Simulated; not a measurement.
A crystal relaxed with r2SCAN in a plane-wave code has space group P6_3mc (No. 186) and a = 4.157 Å, c = 6.689 Å.

```json
{"atom": "Li", "site": "2b", "x": "0.6667", "y": "0.3333", "z": "0.8772"}
{"atom": "Xx", "site": "2b", "x": "0.6667", "y": "0.3333", "z": "0.4978"}
```

r2SCAN gives a direct gap of 5.64 eV at Γ. The HSE06 gap is direct at Γ: 6.15 eV. Meshes: r2SCAN 12×12×4, HSE06 6×6×4. r2SCAN's ε∞ is 2.6 along x and y, 2.7 along z.

Problem. Which element is Xx?
A. H
B. I
C. F
D. Br

Solution. D. Xx is Br: LiBr (P6_3mc) from a database of computed structures. Around Li lie 4 Br at 2.53–2.54 Å; around Br lie 4 Li at 2.53–2.54 Å.

Calculated for a static, non-magnetic cell.

Spin-orbit coupling is left out.

The meshes of the hybrids are coarse, so their gaps aren't converged to the digits shown.

Time and hardware: 8 timed runs behind this (inputs of 4 atoms) took 8.1 s to 2.7 min of wall time each (median 22 s), on 2 threads of Arm Neoverse N1. The hosts were shared with other jobs. The program was a development build.
